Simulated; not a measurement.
## SnAu (P6_3/mmc), one atom moved along a line

Method: DFT r2SCAN, scalar-relativistic, plane waves, PAW. Cutoff 500 eV, Γ-centred 12×12×10 k-points, Gaussian smearing of 0.15 eV. Spin–orbit coupling is left out, which can shift energies with elements as heavy as these. No spin polarisation. Energies are free energies at this smearing, counted from the undisturbed cell; pressure is positive in compression.

Zero of the scan (relaxed at this level; it needn't be the usual structure):

```
Sn Au
1.0
     4.35531    0.00000    0.00000
    -2.17766    3.77181    0.00000
     0.00000    0.00000    5.60702
Sn Au
2 2
Direct
  0.33333 0.66667 0.25000
  0.66667 0.33333 0.75000
  0.00000 0.00000 0.00000
  0.00000 0.00000 0.50000
```

Atom 1 (Sn) is moved by x along the Cartesian unit vector (0.000, 0.000, 1.000); the cell and all other atoms stay fixed. The cell is metallic on the mesh throughout.

| x (Å) | ΔE (meV/cell) |
| --- | --- |
| -0.1000 | 15.4 |
| -0.0600 | 5.5 |
| 0.0000 | 0.0 |
| 0.0800 | 9.9 |

(1) Predict the force along x on the moved atoms (eV/Å) at each point.

## Answers

(1)
```csv
x (Å),force along x on the moved atoms (eV/Å)
-0.1000,0.31
-0.0600,0.19
0.0000,0.00
0.0800,-0.25
```

Cost: 4 runs of about 7 core-minutes in all, on Intel Xeon Platinum 8259CL (Skylake/Cascade Lake) (shared hosts).